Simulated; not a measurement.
Ba2LaBiO6: Field gradients at the nuclei

The cell is a computed structure from the Materials Project (it need not be an observed phase), taken as it stands.

```yaml
crystal:
  lattice:
    - [8.93391, 0.00000, 0.00000]
    - [0.00000, 8.93391, 0.00000]
    - [0.00000, 0.00000, 8.93391]
  atoms:
    - { symbol: Ba, position: [0.50000, 0.50000, 0.50000] }
    - { symbol: Ba, position: [0.00000, 0.00000, 0.00000] }
    - { symbol: Ba, position: [0.00000, 0.00000, 0.50000] }
    - { symbol: Ba, position: [0.00000, 0.50000, 0.00000] }
    - { symbol: Ba, position: [0.50000, 0.00000, 0.00000] }
    - { symbol: Ba, position: [0.50000, 0.50000, 0.00000] }
    - { symbol: Ba, position: [0.50000, 0.00000, 0.50000] }
    - { symbol: Ba, position: [0.00000, 0.50000, 0.50000] }
    - { symbol: La, position: [0.25000, 0.25000, 0.25000] }
    - { symbol: La, position: [0.25000, 0.75000, 0.75000] }
    - { symbol: La, position: [0.75000, 0.25000, 0.75000] }
    - { symbol: La, position: [0.75000, 0.75000, 0.25000] }
    - { symbol: Bi, position: [0.75000, 0.75000, 0.75000] }
    - { symbol: Bi, position: [0.75000, 0.25000, 0.25000] }
    - { symbol: Bi, position: [0.25000, 0.75000, 0.25000] }
    - { symbol: Bi, position: [0.25000, 0.25000, 0.75000] }
    - { symbol: O, position: [0.22371, 0.28038, 0.51183] }
    - { symbol: O, position: [0.22371, 0.71962, 0.48817] }
    - { symbol: O, position: [0.77629, 0.28038, 0.48817] }
    - { symbol: O, position: [0.77629, 0.71962, 0.51183] }
    - { symbol: O, position: [0.28038, 0.51183, 0.22371] }
    - { symbol: O, position: [0.71962, 0.48817, 0.22371] }
    - { symbol: O, position: [0.28038, 0.48817, 0.77629] }
    - { symbol: O, position: [0.71962, 0.51183, 0.77629] }
    - { symbol: O, position: [0.51183, 0.22371, 0.28038] }
    - { symbol: O, position: [0.48817, 0.22371, 0.71962] }
    - { symbol: O, position: [0.48817, 0.77629, 0.28038] }
    - { symbol: O, position: [0.51183, 0.77629, 0.71962] }
    - { symbol: O, position: [0.27629, 0.21962, 0.98817] }
    - { symbol: O, position: [0.27629, 0.78038, 0.01183] }
    - { symbol: O, position: [0.72371, 0.21962, 0.01183] }
    - { symbol: O, position: [0.72371, 0.78038, 0.98817] }
    - { symbol: O, position: [0.21962, 0.98817, 0.27629] }
    - { symbol: O, position: [0.78038, 0.01183, 0.27629] }
    - { symbol: O, position: [0.21962, 0.01183, 0.72371] }
    - { symbol: O, position: [0.78038, 0.98817, 0.72371] }
    - { symbol: O, position: [0.98817, 0.27629, 0.21962] }
    - { symbol: O, position: [0.01183, 0.27629, 0.78038] }
    - { symbol: O, position: [0.01183, 0.72371, 0.21962] }
    - { symbol: O, position: [0.98817, 0.72371, 0.78038] }
```

Sites (sets of like atoms) are named by element and the number of their first atom in this list.

Computed with an electronic-structure code: DFT, PBE, plane waves and PAW, scalar-relativistic, 420 eV cutoff, Γ-centred 3×3×3 k-points, Fermi–Dirac smearing 0.02 eV.

V_zz is the principal component of the electric field gradient with the largest magnitude, η = (V_xx − V_yy)/V_zz and C_Q = eQV_zz/h. Directions are in the Cartesian axes of the cell vectors above, for the atom listed; none is given where the gradient is under 0.02 or η is above 0.95.

```csv
site,first atom,first shell,V_zz (10²¹ V/m²),η,"direction of V_zz (x, y, z)"
Ba1,1,12 O at 3.15 Å,0.00,–,–
Ba3,3,12 O at 2.80–3.52 Å,14.89,0.25,0.00 1.00 0.00
La,9,6 O at 2.37 Å,-1.05,0.00,0.58 0.58 0.58
Bi,13,6 O at 2.16 Å,-0.21,0.00,0.58 0.58 0.58
O,17,"1 Bi at 2.16 Å, 1 La at 2.37 Å, angle 162°; also 3 Ba at 2.80–3.21 Å",8.15,0.17,0.12 -0.14 0.98
```

An axis of threefold or higher order runs through La and Bi, so V_zz lies along it and η is zero. Ba1 sits on a cubic site, where every gradient vanishes. At O V_zz points along the shorter of its two bonds, to Bi (within 1°).

Spin–orbit coupling is left out, which by the program's warning shifts gradients at and beside heavy atoms such as Bi by some per cent, and by up to a factor of two.

The run behind this (40 atoms in its input) took 84 s of wall time on one thread of Arm Neoverse V2. Command: `dft run input.yaml --threads 1 --pin off --max-ram 2560MiB --backend cpu --events-out ev --progress --plain --runs-dir out`. The host was shared with other jobs. The program was a development build.
